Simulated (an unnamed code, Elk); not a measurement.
## Au: computed DOS

Space group P6_3/mmc (No. 194). a = 2.900 Å, b = 2.900 Å, c = 4.880 Å, α = 90.00°, β = 90.00°, γ = 120.00°
| atom | site | symmetry | x | y | z |
| --- | --- | --- | --- | --- | --- |
| Au | 2d | -6m2 | 0.3333 | 0.6667 | 0.7500 |

The runs use the primitive cell with vectors (2.900, 0.000, 0.000), (-1.450, 2.511, 0.000), (0.000, 0.000, 4.880) Å, to which the k mesh refers.

The cell is COD entry 1545302, as deposited and not checked against the literature; nothing was relaxed.

No spin–orbit coupling, which matters for the heavy atoms here.

Level of theory: DFT, PBE, all-electron APW+lo, Dirac cores, scalar-relativistic bands in Elk 11.2.3 with local patches.

Sampling and basis: a Γ-centred 11×11×6 k mesh, Fermi–Dirac smearing of 0.0816 eV, R·Kmax = 8 on the mean sphere radius, lmax = 10, no spin polarisation; the unnamed code's LAPW agrees with Elk's plain run of this crystal in finding no gap (where the two part, Elk's levels and gaps are left out).

States per eV and cell, averaged over 0.4 eV, from -9.4 to 6.6 eV, with energies (bin centres) from the Fermi level; empty bins are left out. The partial columns, the largest 3 alone, are parts inside the muffin-tin spheres by angular momentum, or the part between the spheres (interstitial), summed over atoms of an element.

| E (eV) | total | Au d | interstitial | Au s |
| --- | --- | --- | --- | --- |
| -9.3 | 0.04 | 0.00 | 0.02 | 0.02 |
| -8.9 | 0.11 | 0.00 | 0.05 | 0.06 |
| -8.5 | 0.17 | 0.00 | 0.08 | 0.09 |
| -8.1 | 0.23 | 0.01 | 0.10 | 0.11 |
| -7.7 | 0.32 | 0.02 | 0.13 | 0.14 |
| -7.4 | 0.45 | 0.06 | 0.18 | 0.18 |
| -7.0 | 0.93 | 0.31 | 0.31 | 0.27 |
| -6.6 | 2.18 | 1.12 | 0.60 | 0.39 |
| -6.2 | 3.17 | 2.01 | 0.73 | 0.34 |
| -5.8 | 3.20 | 2.29 | 0.65 | 0.17 |
| -5.4 | 3.67 | 2.82 | 0.65 | 0.08 |
| -5.0 | 3.98 | 3.16 | 0.64 | 0.06 |
| -4.7 | 3.95 | 3.23 | 0.55 | 0.05 |
| -4.3 | 5.08 | 4.20 | 0.65 | 0.07 |
| -3.9 | 5.22 | 4.35 | 0.62 | 0.07 |
| -3.5 | 4.14 | 3.52 | 0.44 | 0.05 |
| -3.1 | 3.40 | 2.97 | 0.30 | 0.03 |
| -2.7 | 3.46 | 3.12 | 0.24 | 0.03 |
| -2.3 | 4.51 | 4.22 | 0.21 | 0.03 |
| -2.0 | 4.93 | 4.65 | 0.19 | 0.04 |
| -1.6 | 1.60 | 1.42 | 0.09 | 0.05 |
| -1.2 | 0.61 | 0.42 | 0.08 | 0.06 |
| -0.8 | 0.62 | 0.38 | 0.11 | 0.07 |
| -0.4 | 0.64 | 0.34 | 0.13 | 0.08 |
| 0.0 | 0.63 | 0.30 | 0.15 | 0.09 |
| 0.4 | 0.63 | 0.27 | 0.16 | 0.09 |
| 0.7 | 0.61 | 0.24 | 0.16 | 0.10 |
| 1.1 | 0.56 | 0.20 | 0.15 | 0.11 |
| 1.5 | 0.54 | 0.18 | 0.14 | 0.11 |
| 1.9 | 0.55 | 0.18 | 0.15 | 0.13 |
| 2.3 | 0.59 | 0.17 | 0.16 | 0.15 |
| 2.7 | 0.68 | 0.18 | 0.19 | 0.20 |
| 3.1 | 0.63 | 0.15 | 0.17 | 0.20 |
| 3.4 | 0.35 | 0.08 | 0.09 | 0.13 |
| 3.8 | 0.22 | 0.05 | 0.06 | 0.08 |
| 4.2 | 0.49 | 0.11 | 0.13 | 0.18 |
| 4.6 | 0.88 | 0.18 | 0.25 | 0.28 |
| 5.0 | 1.02 | 0.19 | 0.31 | 0.28 |
| 5.4 | 0.84 | 0.15 | 0.27 | 0.22 |
| 5.8 | 0.62 | 0.10 | 0.20 | 0.16 |
| 6.1 | 0.61 | 0.10 | 0.20 | 0.15 |
| 6.5 | 0.78 | 0.12 | 0.27 | 0.15 |

(1) Which of the resolved shells contributes most within 0.3 eV of the Fermi level?

(2) Where is the centre of the filled Au d states between -15 eV and the top of the filled states?

Answers

(1) Au d, with 46 % of all states there; Au p follows with 15 %.

(2) -3.78 eV from the Fermi level.

Wall times with 2 atoms in the input: unnamed code, 69 s, on one thread (processor not recorded). The unnamed code was a development build.
